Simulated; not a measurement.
# NbRu (Pm-3m): equation of state

An exercise on one series of results from a longer session: the logs are not shown, and one member is left open.

Program: an electronic-structure code. Level of theory: DFT r²SCAN, scalar-relativistic, plane waves, PAW. These are calculated values, not measurements.

1 further run of the same task is left out (it didn't finish).

### Starting point

Symmetry: Pm-3m, No. 221, cubic system. Conventional cell: a = 3.159 Å, b = 3.159 Å, c = 3.159 Å, α = 90.00°, β = 90.00°, γ = 90.00°. Nb (site symmetry m-3m) has 8 Ru at 2.74 Å as nearest neighbours. Around Ru (site symmetry m-3m) lie 8 Nb at 2.74 Å.

As a file:

```
Nb Ru
1.0
     3.15930    0.00000    0.00000
     0.00000    3.15930    0.00000
     0.00000    0.00000    3.15930
Nb Ru
1 1
Direct
  0.00000 0.00000 0.00000
  0.50000 0.50000 0.50000
```

An earlier run at r²SCAN left this cell at 15.767 Å³/atom and 0.00 GPa (10×10×10 mesh).

Volume factors to run: 0.980, 1.020, 0.960, 1.040, 1.070.

Set-up of the first run:

File input.yaml:

```yaml
crystal:
  lattice:
    - [3.1380997933, 0.0, 0.0]
    - [0.0, 3.1380997933, 0.0]
    - [0.0, 0.0, 3.1380997933]
  atoms:
    - { symbol: Nb, position: [0.0, 0.0, 0.0] }
    - { symbol: Ru, position: [0.5, 0.5, 0.5] }
basis:
  ecutwfc: 500
  ecutrho_ratio: 4
kpoints:
  mp_grid: { grid: [10, 10, 10] }
hamiltonian:
  xc: r2scan
scf:
  occupations: { method: gaussian, width: 0.05 }
output:
  forces: true
  stress: true
  eigenvalues: true
```

Launch:

```console
dft run input.yaml --threads 4 --pin off --max-ram 7168MiB --backend cpu --events-out ev --progress --plain --runs-dir out
```

Steps of the session up to this table: At 0.980 of the relaxed volume; Volume × 1.020; Volume × 0.960; Volume × 1.040; At 1.070 of the relaxed volume.

One of the session's tables, all rows but one given; the rest of the session is left out.

It belongs to the step «Energy and pressure against volume». 

| volume (Å³/atom) | energy (meV/atom) | pressure (GPa) |
| --- | --- | --- |
| 15.136 | 21.19 | 11.11 |
| 15.451 | 5.11 | 5.27 |
| 15.767 | 0.00 | 0.00 |
| 16.082 | ? | ? |
| 16.397 | 18.43 | -9.00 |
| 16.871 | 53.56 | -14.58 |

**Question.** Estimate the row for volume (Å³/atom) = 16.082.

Worked estimate for «energy (meV/atom)». A straight line through the neighbours (15.767, 0.00) and (16.397, 18.43) gives 0.00 + (18.43 − 0.00) × (16.082 − 15.767) / (16.397 − 15.767) = 9.22; a parabola fitted to 4 rows on both sides gives 4.98.

The run gave: energy (meV/atom): 4.80; pressure (GPa): -4.74. In «energy (meV/atom)» the line misses by +4.42 and the parabola by +0.18.

Time and hardware: 6 of the runs behind this (r2SCAN single point; inputs of 2 atoms) took 0.64 to 4.1 s of wall time each (median 0.67 s), on 4 threads of Intel Xeon 6975P-C (Granite Rapids). The hosts were shared with other jobs. The program was a development build.
